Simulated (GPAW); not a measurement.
# BaF2 (Frankdicksonite) (Fm-3m) in GPAW: a series of runs

Aim: see how the results for BaF2 (Frankdicksonite) move with the level of theory and the settings. Levels: PBEsol+D3(BJ), r2SCAN, PBEsol+D4, r2SCAN+D3(BJ). Tasks: equation of state.

All numbers are computed with GPAW 26.7.0; they aren't measurements. Logs are shortened: lines on timing, memory, paths and dates and some standing lists are left out, and cuts for length are marked. The log counts tension as positive stress, the text compression.

### Step 1. The structure

It takes space group Fm-3m (No. 225, cubic). Conventional cell: a = 6.200 Å, b = 6.200 Å, c = 6.200 Å, α = 90.00°, β = 90.00°, γ = 90.00°. Around Ba (site symmetry m-3m) lie 8 F at 2.68 Å. F (site symmetry -43m) is surrounded by 4 Ba at 2.68 Å.

### Step 2. Equation of state, PBEsol+D3(BJ)

Contents of run.py:

```python
from ase import Atoms
from ase.calculators.mixing import SumCalculator
from ase.eos import EquationOfState
from ase.io import Trajectory
from ase.units import GPa
from dftd3.ase import DFTD3
from gpaw import GPAW, PW, setup_paths

setup_paths.insert(0, '.')

atoms = Atoms(['Ba', 'F', 'F'],
              cell=[[0.0, 3.10005, 3.10005],
                    [3.10005, 0.0, 3.10005],
                    [3.10005, 3.10005, 0.0]],
              scaled_positions=[[0.0, 0.0, 0.0],
                                [0.75, 0.75, 0.75],
                                [0.25, 0.25, 0.25]],
              pbc=True)

traj = Trajectory('eos.traj', 'w')
volumes, energies = [], []
for x in [0.94, 0.96, 0.98, 1.0, 1.02, 1.04, 1.06]:
    a = atoms.copy()
    a.set_cell(atoms.cell * x**(1 / 3), scale_atoms=True)
    calc = GPAW(mode=PW(800),
                xc='PBEsol',
                kpts={'size': (6, 6, 6), 'gamma': True},
                occupations={'name': 'fermi-dirac', 'width': 0.05},
                nbands=22,
                convergence={'density': 1e-05, 'energy': 1e-05},
                maxiter=150,
                txt=f'eos-{x:.2f}.txt')
    a.calc = SumCalculator([calc, DFTD3(method='pbesol', damping='d3bj')])
    energies.append(a.get_potential_energy())
    volumes.append(a.get_volume())
    p = -a.get_stress()[:3].mean() / GPa
    calc.write(f'eos-{x:.2f}.gpw')
    traj.write(a)
    print(f'{x:.2f} {volumes[-1]:10.4f} A^3 {energies[-1]:14.6f} eV {p:9.3f} GPa', flush=True)

v0, e0, B = EquationOfState(volumes, energies, eos='birchmurnaghan').fit()
print(f'V0 = {v0:.4f} A^3, E0 = {e0:.6f} eV, B0 = {B / GPa:.2f} GPa')
```

Potentials or basis: PAW data sets generated in the run's folder for this functional, pw.

Run with:

```console
gpaw-setup -f PBEsol Ba F
OMP_NUM_THREADS=1 python run.py
```

Standard output:

```text
__  _  _
 | _ |_)|_||  |
 |__||  | ||/\| - 26.7.0

Input parameters:
  mode=PW(ecut=800.0),
  convergence={'density': 1e-05, 'energy': 1e-05},
  kpts=MonkhorstPack(size=(6, 6, 6), gamma=True),
  maxiter=150,
  nbands=22,
  occupations=Occupations(name='fermi-dirac', width=0.05),
  xc=XC(name='PBEsol')

Diagonalizing LCAO Hamiltonian
Converting LCAO to pw mode

                     F

            F

       Ba

Atoms  # Å, Bohr magnetons
|   | symbol |        x |        y |        z |    initial magnetic moments |
|---|--------|----------|----------|----------|-----------------------------|
| 0 |     Ba | 0.000000 | 0.000000 | 0.000000 | ( 0.0000,  0.0000,  0.0000) |
| 1 |      F | 4.555149 | 4.555149 | 4.555149 | ( 0.0000,  0.0000,  0.0000) |
| 2 |      F | 1.518383 | 1.518383 | 1.518383 | ( 0.0000,  0.0000,  0.0000) |

Unit cell  # Å
| periodic |        x |        y |        z |  lengths |    angles |
|----------|----------|----------|----------|----------|-----------|
|      yes | 0.000000 | 3.036766 | 3.036766 | 4.294636 | 60.000000 |
|      yes | 3.036766 | 0.000000 | 3.036766 | 4.294636 | 60.000000 |
|      yes | 3.036766 | 3.036766 | 0.000000 | 4.294636 | 60.000000 |

Number of symmetries: 48
Symmetry operations  # r_c * U_cc + t_c -> r_c
|    | kind |            matrix            |
|----|------|------------------------------|
|  0 |  σ   |  1, 0, 0,  1, 0,-1,  1,-1, 0 |
|  1 |  C2  |  1, 0, 0,  1,-1, 0,  1, 0,-1 |
|  2 |  E   |  1, 0, 0,  0, 1, 0,  0, 0, 1 |
|  3 |  σ   |  1, 0, 0,  0, 0, 1,  0, 1, 0 |
|  4 |  C4  |  1, 0,-1,  1, 0, 0,  1,-1, 0 |
|  5 |  S6  |  1, 0,-1,  1,-1, 0,  1, 0, 0 |
|  6 |  σ   |  1, 0,-1,  0, 1,-1,  0, 0,-1 |
|  7 |  C3  |  1, 0,-1,  0, 0,-1,  0, 1,-1 |
|  8 |  S6  |  1,-1, 0,  1, 0, 0,  1, 0,-1 |
|  9 |  C4  |  1,-1, 0,  1, 0,-1,  1, 0, 0 |
| 10 |  C3  |  1,-1, 0,  0,-1, 1,  0,-1, 0 |
| 11 |  σ   |  1,-1, 0,  0,-1, 0,  0,-1, 1 |
| 12 |  σ   |  0, 1, 0,  1, 0, 0,  0, 0, 1 |
| 13 |  C4  |  0, 1, 0,  0, 1,-1, -1, 1, 0 |
| 14 |  C3  |  0, 1, 0,  0, 0, 1,  1, 0, 0 |
| 15 |  S6  |  0, 1, 0, -1, 1, 0,  0, 1,-1 |
| 16 |  C2  |  0, 1,-1,  1, 0,-1,  0, 0,-1 |
| 17 |  σ   |  0, 1,-1,  0, 1, 0, -1, 1, 0 |
| 18 |  S4  |  0, 1,-1,  0, 0,-1,  1, 0,-1 |
| 19 |  C4  |  0, 1,-1, -1, 1, 0,  0, 1, 0 |
| 20 |  C3  |  0, 0, 1,  1, 0, 0,  0, 1, 0 |
| 21 |  σ   |  0, 0, 1,  0, 1, 0,  1, 0, 0 |
| 22 |  S6  |  0, 0, 1,  0,-1, 1, -1, 0, 1 |
| 23 |  C4  |  0, 0, 1, -1, 0, 1,  0,-1, 1 |
| 24 |  S4  |  0, 0,-1,  1, 0,-1,  0, 1,-1 |
| 25 |  C3  |  0, 0,-1,  0, 1,-1,  1, 0,-1 |
| 26 |  C2  |  0, 0,-1,  0,-1, 0, -1, 0, 0 |
| 27 |  S6  |  0, 0,-1, -1, 0, 0,  0,-1, 0 |
| 28 |  S4  |  0,-1, 1,  1,-1, 0,  0,-1, 0 |
| 29 |  C4  |  0,-1, 1,  0, 0, 1, -1, 0, 1 |
| 30 |  C2  |  0,-1, 1,  0,-1, 0,  1,-1, 0 |
| 31 |  σ   |  0,-1, 1, -1, 0, 1,  0, 0, 1 |
| 32 |  C3  |  0,-1, 0,  1,-1, 0,  0,-1, 1 |
| 33 |  S6  |  0,-1, 0,  0, 0,-1, -1, 0, 0 |
| 34 |  S4  |  0,-1, 0,  0,-1, 1,  1,-1, 0 |
| 35 |  C2  |  0,-1, 0, -1, 0, 0,  0, 0,-1 |
| 36 |  C2  | -1, 1, 0,  0, 1, 0,  0, 1,-1 |
| 37 |  S6  | -1, 1, 0,  0, 1,-1,  0, 1, 0 |
| 38 |  S4  | -1, 1, 0, -1, 0, 1, -1, 0, 0 |
| 39 |  C3  | -1, 1, 0, -1, 0, 0, -1, 0, 1 |
| 40 |  S6  | -1, 0, 1,  0, 0, 1,  0,-1, 1 |
| 41 |  C2  | -1, 0, 1,  0,-1, 1,  0, 0, 1 |
| 42 |  C3  | -1, 0, 1, -1, 1, 0, -1, 0, 0 |
| 43 |  S4  | -1, 0, 1, -1, 0, 0, -1, 1, 0 |
| 44 |  C2  | -1, 0, 0,  0, 0,-1,  0,-1, 0 |
| 45 |  i   | -1, 0, 0,  0,-1, 0,  0, 0,-1 |
| 46 |  σ   | -1, 0, 0, -1, 1, 0, -1, 0, 1 |
| 47 |  C2  | -1, 0, 0, -1, 0, 1, -1, 1, 0 |

BZ-sampling:
  Number of BZ points: 216
  Number of IBZ points: 16

  Monkhorst-Pack size: [6, 6, 6]
  Monkhorst-Pack shift: [0.08333333333333333, 0.08333333333333333, 0.08333333333333333]

K-points  # in reciprocal-cell coordinates
|     |                                coordinates |     weight |
|-----|--------------------------------------------|------------|
|   0 | (  0.00000000,   0.00000000,   0.00000000) | 0.00462963 |
|   1 | (  0.16666667,   0.16666667,   0.00000000) | 0.02777778 |
|   2 | (  0.16666667,   0.16666667,   0.16666667) | 0.03703704 |
|   3 | (  0.33333333,   0.16666667,   0.16666667) | 0.05555556 |
|   4 | (  0.33333333,   0.33333333,  -0.33333333) | 0.05555556 |
|   5 | (  0.33333333,   0.33333333,   0.00000000) | 0.02777778 |
|   6 | (  0.33333333,   0.33333333,   0.16666667) | 0.11111111 |
|   7 | (  0.33333333,   0.33333333,   0.33333333) | 0.03703704 |
|   8 | (  0.50000000,   0.33333333,  -0.33333333) | 0.11111111 |
|   9 | (  0.50000000,   0.33333333,  -0.16666667) | 0.05555556 |
| ... |                                            |            |
|  15 | (  0.50000000,   0.50000000,   0.50000000) | 0.01851852 |

Plane wave coefficients: 2899
Cutoff: 800.0 eV

Spin-components: 1 (collinear spins)
Bands:           22
Projectors:      16
Spin-degeneracy: 2
Datatype:        complex128

Parallelization:
  kpt:    1
  domain: 1
  band:   1

Density:
  Valence electrons: 24.0
  Components: 1
  Grid points: [30 30 30]
  Charge: 0.0  # |e|

Potential:
  Grid points: [30 30 30]

species:
  Ba:
    name:    Barium
    Z:       56.0
    valence: 10
    core:    46
    charge:  0.0  # [|e|]
    compensation charges:
      type: gauss
      rc: 0.37  # [Å]
      lmax: 2
    cutoffs:
      filter: 2.06  # [Å]
      core: 2.33  # [Å]
    projectors
    | kind |    occ | energy [eV] | rcut [Å] |
    |------|--------|-------------|----------|
    |   5s |  2.000 |     -33.673 |    1.164 |
    |   6s |  2.000 |      -3.245 |    1.164 |
    |   5p |  6.000 |     -18.749 |    1.164 |
    |    p |        |       0.000 |    1.164 |
    |    d |        |       0.000 |    1.164 |
    |    d |        |      27.211 |    1.164 |

    Using partial waves for Ba as LCAO basis

  F:
    name:    Fluorine
    Z:       9.0
    valence: 7
    core:    2
    charge:  0.0  # [|e|]
    compensation charges:
      type: gauss
      rc: 0.20  # [Å]
      lmax: 2
    cutoffs:
      filter: 1.14  # [Å]
      core: 0.74  # [Å]
    projectors
    | kind |    occ | energy [eV] | rcut [Å] |
    |------|--------|-------------|----------|
    |   2s |  2.000 |     -29.719 |    0.635 |
    |   2p |  5.000 |     -11.050 |    0.635 |
    |    s |        |      -2.507 |    0.635 |
    |    p |        |      16.162 |    0.635 |
    |    d |        |       0.000 |    0.635 |

    Using partial waves for F as LCAO basis

Reference energy: -226602.754317  # eV

eigensolver:
  PPCG
  Converge bands: occupied
  niter=2

density mixing:
  MSR1-Mixer
  Pratt-step length: 0.05
  Maximum mixing coefficient: 0.75
  Old densities: 10
  SVD Regularization: 0.005
  Good broyden scale: 1.0
  Trust region scale: 1.0
  Backstep threshold: 4.0
  History deletion threshold: 6.0
  Fourier metric: weight=20.0, sigma=0.015

occupation numbers:
  Fermi-Dirac:
    width: 0.0500  # eV

poisson solver:
  ecut: 6400.0  # eV

xc functional:
  name: PBEsol with 2 nearest neighbor stencil

convergence criteria:
- Maximum integral of absolute [dens]ity change: 1e-05 electrons / valence electron
- Maximum [total energy] change in last 3 cyles: 1e-05 eV / valence electron
- Maximum integral of absolute [eigenst]ate change: 4e-08 eV^2 / valence electron
maximum number of iterations: 150

SCF iterations
|iter     | |      energy | eigst |  dens |
|---------|-|-------------|-------|-------|
|iter:   1| |  -18.330699 | -0.31 |       |
|iter:   2| |  -18.117649 | -2.25 | -1.14 |
|iter:   3| |  -17.519543 | -0.79 | -1.18 |
|iter:   4| |  -17.524916 | -2.83 | -1.57 |
|iter:   5| |  -17.540872 | -3.43 | -1.86 |
|iter:   6| |  -17.541303 | -4.69 | -2.81 |
|iter:   7| |  -17.541399 | -5.49 | -3.23 |
|iter:   8| |  -17.541403c| -7.04 | -3.91 |
|iter:   9| |  -17.541403c| -7.78c| -4.79 |
|iter:  10| |  -17.541403c| -8.12c| -5.22c|

Converged in 10 steps
Energy contributions relative to reference atoms: (reference = -226602.754317)

Energy contributions:
  Kinetic:          23.055164
  Coulomb:         -21.394507
  Zero:              0.121673
  External:          0.000000
  Xc:              -19.323732
  Entropy:          -0.000000
  Spinorbit:         0.000000
  ----------------------------
  Free energy:     -17.541403
  Extrapolated:    -17.541403

dipole moment: (-36.699170, -36.699170, -36.699170)  # |e|*Ang

Fermi level: 4.611
Eigenvalues  # (at kpt = [0.000, 0.000, 0.000])
| band index |      eig [eV] | occ [0-2] |
|------------|---------------|-----------|
|          0 |       -20.665 |     2.000 |
|        ... |               |           |
|          4 |        -5.412 |     2.000 |
|          5 |        -5.412 |     2.000 |
|          6 |         0.509 |     2.000 |
|          7 |         0.509 |     2.000 |
|          8 |         0.509 |     2.000 |
|          9 |         2.119 |     2.000 |
[... 8 lines left out ...]
|         18 |        17.851 |     0.000 |
|         19 |        17.851 |     0.000 |
|        ... |               |           |
|         21 |        23.018 |     0.000 |

Gap: 6.931 eV
Transition (v -> c):
  (s=0, k=3, n=11, [0.33, 0.17, 0.17]) -> (s=0, k=0, n=12, [0.00, 0.00, 0.00])
Direct/indirect transitions are different
Direct gap: 7.028 eV
Transition at: (s=0, k=0, n=11, [0.00, 0.00, 0.00])

Stress tensor  # eV/Ang^3
|         x |         y |         z |
|-----------|-----------|-----------|
| -0.012639 |  0.000000 | -0.000000 |
|  0.000000 | -0.012639 |  0.000000 |
| -0.000000 |  0.000000 | -0.012639 |

# Writing to eos-0.94.gpw (mode='')
```

It took 3.3 min on 1 thread of Intel Xeon Platinum 8488C (Sapphire Rapids), shared host; peak memory 0.3 GiB.

Results:

```
Equilibrium volume                      : 19.17 Å³/atom
Bulk modulus                            : 66 GPa
Pressure derivative of the bulk modulus : 5.6 (rough: it moves with the points fitted)
```

Energy against volume, from the lowest point:
```csv
volume (Å³/atom),energy (meV/atom)
18.670,2.68
19.067,0.00
19.464,0.63
19.862,4.55
20.259,11.08
20.656,19.86
21.053,30.75
```

The run has no spin-orbit coupling, so splittings on Ba are missing.

### Step 3. Equation of state, r2SCAN

Contents of run.py:

```python
from ase.eos import EquationOfState
from ase.io import Trajectory, read
from ase.units import GPa
from gpaw import GPAW, PW

atoms = read('BaF2.cif')

traj = Trajectory('eos.traj', 'w')
volumes, energies = [], []
for x in [0.94, 0.96, 0.98, 1.0, 1.02, 1.04, 1.06]:
    a = atoms.copy()
    a.set_cell(atoms.cell * x**(1 / 3), scale_atoms=True)
    calc = GPAW(mode=PW(800),
                xc='MGGA_X_R2SCAN+MGGA_C_R2SCAN',
                kpts={'size': (6, 6, 6), 'gamma': True},
                occupations={'name': 'fermi-dirac', 'width': 0.05},
                nbands=22,
                convergence={'density': 1e-05, 'energy': 1e-05},
                maxiter=150,
                txt=f'eos-{x:.2f}.txt')
    a.calc = calc
    energies.append(a.get_potential_energy(force_consistent=True))
    volumes.append(a.get_volume())
    p = -a.get_stress()[:3].mean() / GPa
    calc.write(f'eos-{x:.2f}.gpw')
    traj.write(a)
    print(f'{x:.2f} {volumes[-1]:10.4f} A^3 {energies[-1]:14.6f} eV {p:9.3f} GPa', flush=True)

v0, e0, B = EquationOfState(volumes, energies, eos='birchmurnaghan').fit()
print(f'V0 = {v0:.4f} A^3, E0 = {e0:.6f} eV, B0 = {B / GPa:.2f} GPa')
```

Contents of BaF2.cif:

```cif
data_BaF2
_cell_length_a 4.38413275
_cell_length_b 4.38413275
_cell_length_c 4.38413275
_cell_angle_alpha 60.00000000
_cell_angle_beta 60.00000000
_cell_angle_gamma 60.00000000
_space_group_name_H-M_alt 'P1'
_space_group_name_Hall 'P 1'
_space_group_IT_number 1
loop_
_space_group_symop_operation_xyz
'x,y,z'
loop_
_atom_site_label
_atom_site_type_symbol
_atom_site_symmetry_multiplicity
_atom_site_Wyckoff_symbol
_atom_site_fract_x
_atom_site_fract_y
_atom_site_fract_z
_atom_site_occupancy
Ba1 Ba 1 a 0.0000000000 0.0000000000 0.0000000000 1
F1 F 1 a 0.7500000000 0.7500000000 0.7500000000 1
F2 F 1 a 0.2500000000 0.2500000000 0.2500000000 1
```

Potentials or basis: GPAW PAW data sets (gpaw-data 1.2.1), pw.

Run with:

```console
OMP_NUM_THREADS=1 python run.py
```

It took 11 min on 1 thread of Intel Xeon Platinum 8488C (Sapphire Rapids), shared host; peak memory 1 GiB.

It converged, with:

```yaml
Equilibrium_volume: "20.07 Å³/atom (rough: see the caveat)"
Bulk_modulus: 60 GPa (rough)
```

Energy against volume, from the lowest point:
```csv
volume (Å³/atom),energy (meV/atom)
18.670,20.98
19.067,10.19
19.464,3.24
19.862,0.08
20.259,0.00
20.656,2.58
21.053,7.66
```

Caveat: the PAW data sets were made with another functional, which shifts forces and pressure a little. Spin-orbit coupling is left out, which matters for the levels of Ba.

### Step 4. Equation of state, PBEsol+D4

run.py, as its differences from that of step 3:

```diff
@@ -1,7 +1,19 @@
+from ase import Atoms
+from ase.calculators.mixing import SumCalculator
 from ase.eos import EquationOfState
-from ase.io import Trajectory, read
+from ase.io import Trajectory
 from ase.units import GPa
-from gpaw import GPAW, PW
+from dftd4.ase import DFTD4
+from gpaw import GPAW, PW, setup_paths
 
-atoms = read('BaF2.cif')
+setup_paths.insert(0, '.')
+
+atoms = Atoms(['Ba', 'F', 'F'],
+              cell=[[0.0, 3.10005, 3.10005],
+                    [3.10005, 0.0, 3.10005],
+                    [3.10005, 3.10005, 0.0]],
+              scaled_positions=[[0.0, 0.0, 0.0],
+                                [0.75, 0.75, 0.75],
+                                [0.25, 0.25, 0.25]],
+              pbc=True)
 
@@ -13,3 +25,3 @@
     calc = GPAW(mode=PW(800),
-                xc='MGGA_X_R2SCAN+MGGA_C_R2SCAN',
+                xc='PBEsol',
                 kpts={'size': (6, 6, 6), 'gamma': True},
@@ -20,4 +32,4 @@
                 txt=f'eos-{x:.2f}.txt')
-    a.calc = calc
-    energies.append(a.get_potential_energy(force_consistent=True))
+    a.calc = SumCalculator([calc, DFTD4(method='pbesol')])
+    energies.append(a.get_potential_energy())
     volumes.append(a.get_volume())
```

Potentials or basis: PAW data sets generated in the run's folder for this functional, pw.

Run with:

```console
gpaw-setup -f PBEsol Ba F
OMP_NUM_THREADS=1 python run.py
```

Run time: 3.3 min. Hardware: 1 thread of Intel Xeon Platinum 8488C (Sapphire Rapids), shared host; peak memory 0.3 GiB.

The run converged. Its results:

| Quantity | Value |
| --- | --- |
| Equilibrium volume | 19.37 Å³/atom |
| Bulk modulus | 63 GPa |
| Pressure derivative of the bulk modulus | 5.6 (rough: it moves with the points fitted) |

Energy against volume, from the lowest point:
```
volume (Å³/atom)  energy (meV/atom)
          18.670               5.44
          19.067               1.03
          19.464               0.00
          19.862               2.31
          20.259               7.30
          20.656              14.61
          21.053              24.07
```

(Continued in part 2 of 2.)
